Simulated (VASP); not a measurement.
Write the native input for VASP 6.6.1 that does the following.

```
Task                   : relaxation of cell and atoms
Functional             : RPBE
Potentials or basis    : VASP PAW PBE potentials, release 64 (Ni, Fe)
Cutoff                 : 600 eV
k mesh                 : 10 × 10 × 8
Occupations            : fermi-dirac, width 0.05 eV
Spin                   : collinear spin, ferromagnetic start
Starting moments       : [1.0, 3.0] μB
Further INCAR settings : ALGO = Normal; EDIFF = 1e-07; IBRION = 2; EDIFFG = -0.02; NSW = 40; ISIF = 3
```

The structure of FeNi (Tetrataenite) lies in POSCAR:

```
FeNi
1.0
    2.5330000000      0.0000000000      0.0000000000
    0.0000000000      2.5330000000      0.0000000000
    0.0000000000      0.0000000000      3.5820000000
Ni Fe
1 1
Direct
    0.5000000000      0.5000000000      0.5000000000
    0.0000000000      0.0000000000      0.0000000000
```

The input as run:

INCAR

```
PREC = Accurate
ENCUT = 600
EDIFF = 1E-7
ISMEAR = -1
SIGMA = 0.05
LREAL = F
LASPH = T
NELM = 120
ALGO = Normal
ISIF = 3
LWAVE = F
LCHARG = F
ISPIN = 2
MAGMOM = 1 3
LORBIT = 11
LMAXMIX = 4
GGA = RP
IBRION = 2
NSW = 40
EDIFFG = -0.02
```

KPOINTS

```
Automatic mesh
0
Gamma
  10 10 8
```

Potentials or basis: VASP PAW PBE potentials, release 64 (Ni, Fe).

The run is started by

```bash
$ cat potpaw_PBE.64/Ni/POTCAR potpaw_PBE.64/Fe/POTCAR > POTCAR
$ mpirun -np 1 vasp_std > vasp.out
```

Results of the run:

```json
{
 "Relaxed volume": "11.69 Å³/atom",
 "Relaxed cell": "a = 2.547 Å, b = 2.547 Å, c = 3.603 Å, α = 90.00°, β = 90.00°, γ = 90.00°",
 "Space group after relaxing (to 0.05 Å)": "P4/mmm (No. 123)",
 "Energy gained by relaxing": "1.8 meV/atom",
 "Ionic steps": "3",
 "Pressure after relaxing": "0.0 GPa",
 "Band gap on the k mesh": "none (metal or under the smearing width)",
 "Net moment": "3.35 μB per cell",
 "Site moments": "Ni +0.64; Fe +2.73 μB",
 "Valence electrons inside the program's atomic spheres": "Ni 9.29; Fe 7.08"
}
```

Caveat: the PAW data sets were made with another functional, which shifts forces and pressure a little.

It took 84 s on 1 thread of Intel(R) Xeon(R) 6975P-C (Granite Rapids), on a shared host, peak memory 0.2 GiB.
